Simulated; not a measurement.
A crystal relaxed with r2SCAN in a PAW code has space group R-3:H (No. 148) and a = 5.457 Å, c = 15.421 Å.

```csv
atom,site,x,y,z
Xx,18f,0.2931,0.3153,0.2115
Xx,6c,0.3333,0.6667,0.3220
Zr,3a,0.0000,0.0000,0.0000
O,18f,0.3065,0.3174,0.0817
```

With r2SCAN the valence top lies at Γ and the conduction bottom at F, 5.56 eV higher; the smallest vertical gap, at k = (1/6, 1/3, -1/6), is 5.82 eV. HSE06 gives an indirect gap of 6.65 eV, from Γ to F; the least direct gap is 6.94 eV at k = (1/6, 1/3, -1/6). With PBE the valence top lies at Γ and the conduction bottom at F, 5.01 eV higher; the smallest vertical gap, at k = (1/6, 1/3, -1/6), is 5.27 eV. Meshes: r2SCAN 6×6×6, HSE06 4×4×4, PBE 6×6×6. r2SCAN's ε∞ is 3.2 along x and y, 3.3 along z.

Problem. Which element is Xx?
A. H
B. Li
C. Rb
D. Au

Solution. B. Xx is Li: a 15-atom cell of Li₈ZrO₆ (R-3) from a materials database. Li has 4 O at 1.88–2.00 Å; Li has 6 O at 2.13–2.40 Å; Zr has 6 O at 2.12 Å; O has 6 Li at 1.88–2.40 Å and 1 Zr at 2.12 Å.

The values are computed, spin-unpolarised, and not measurements.

Coordinates of k points refer to the reciprocal vectors of the primitive cell of the runs.

The meshes of the hybrids are coarse, so their gaps aren't converged to the digits shown.

For a response run the program warns that the ground state's bands aren't all converged, so ε∞ carries an extra error.

Cost: 7 timed runs behind this (inputs of 15 atoms) took 5.9 to 91 s of wall time each (median 39 s), on one NVIDIA H100 GPU, with 2 threads of AMD EPYC 7R13 (Zen 3). Among them: r2SCAN single point, 5.9 s; PBE band structure, 15 s; PBE relaxation, 23 s; r2SCAN relaxation, 39 s; HSE06 single point, 73 s. This isn't a like-for-like benchmark. The hosts were shared, so the times are rough. The program was a development build.
